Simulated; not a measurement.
Space group Pm-3m (No. 221). a = 3.848 Å, b = 3.848 Å, c = 3.848 Å, α = 90.00°, β = 90.00°, γ = 90.00°
```csv
atom,site,symmetry,x,y,z
Ca,1a,m-3m,0.0000,0.0000,0.0000
Cd,1b,m-3m,0.5000,0.5000,0.5000
```

Equation of state of this CaCd structure (not necessarily the ground state), with shape and atoms relaxed at each volume where symmetry leaves them free. It has no gap at any of these volumes. These are results of an electronic-structure code, DFT PBE, scalar-relativistic, plane waves, PAW, not measurements.

Plane waves to 420 eV, a k mesh through Γ of 12×12×12 on the computed 2-atom cell and Gaussian smearing (0.10 eV); no spin polarisation.

| V (Å³/atom) | E − E(largest V) (meV/atom) | P (GPa) |
| --- | --- | --- |
| 25.075 | 26.86 | 5.25 |
| 25.930 | 3.46 | 3.60 |
| 26.784 | -11.88 | 2.20 |
| 27.639 | -20.40 | 1.02 |
| 28.494 | -23.14 | 0.01 |
| 29.349 | -20.89 | -0.86 |
| 30.204 | -14.35 | -1.60 |
| 31.343 | 0.00 | -2.42 |

Task: Fit a third-order Birch–Murnaghan equation to E(V).

Result: V0 = 28.51 Å³/atom, B0 = 31 GPa, B0' = 4.2.

Wall-clock times with 2 atoms in the input, where recorded: PBE single point (7 runs), 4 to 5 s each on one thread (processor not recorded); PBE cell relaxation, 22 s on one thread of Arm Neoverse V1. This isn't a like-for-like benchmark. Some hosts were shared, so the times are rough. The program was a development build.
